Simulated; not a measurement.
Crystal: LaSb.

```
La Sb
1.0
     0.00000    3.24500    3.24500
     3.24500    0.00000    3.24500
     3.24500    3.24500    0.00000
La Sb
1 1
Direct
  0.00000 0.00000 0.00000
  0.50000 0.50000 0.50000
```

```yaml
Program: an electronic-structure code
Task: relaxation of cell and atoms
Functional: r2SCAN
Potentials_or_basis: built-in PAW
Cutoff: "500 eV (not typed: the program's choice for these potentials)"
k_mesh: 7 × 7 × 7
Occupations: fermi-dirac, width 0.05 eV
Spin: no spin polarisation
Hubbard_terms: La f U = 3 eV
```

At the start: volume 34.17 Å³/atom.

Question: How do energy, volume and symmetry change on relaxing?

Answer: It ends after 5 steps and the volume is 35.47 Å³/atom (+3.8 %); space group Fm-3m (No. 225, to 0.05 Å).

The path:
| step | energy change (eV) | largest force (eV/Å) | volume (Å³) |
| --- | --- | --- | --- |
| 1 | 0.0000 | 0.0000 | 68.34 |
| 2 | -0.0072 | 0.0000 | 72.96 |
| 3 | -0.0169 | 0.0000 | 71.04 |
| 4 | -0.0170 | 0.0000 | 70.93 |
| 5 | -0.0173 | 0.0000 | 70.93 |

Final structure:
```
CELL_PARAMETERS angstrom
0.00000 3.28556 3.28556
3.28556 0.00000 3.28556
3.28556 3.28556 0.00000
ATOMIC_POSITIONS crystal
La 0.00000 0.00000 0.00000
Sb 0.50000 0.50000 0.50000
```

Caveat: the magnetic or orbital state may not be the lowest; the plane-wave basis is chosen anew once the cell has moved, so the energies of steps on either side of that aren't comparable; U without spin polarisation on a metal has little footing; the PAW data sets come from PBE, with cores solved anew for the run's functional, which leaves a small shift of forces and pressure; the U is typed as a test and isn't derived for this compound.

Time and hardware: the r2SCAN+U cell relaxation behind this (2 atoms in its input) took 17 s of wall time on 2 threads of Arm Neoverse V1, with a peak memory of 0.6 GiB. Launch command: `dft run input.yaml --threads 2 --pin off --max-ram 5632MiB --backend cpu --events-out ev --progress --plain --runs-dir out`. The host was shared, and the program was a development build.
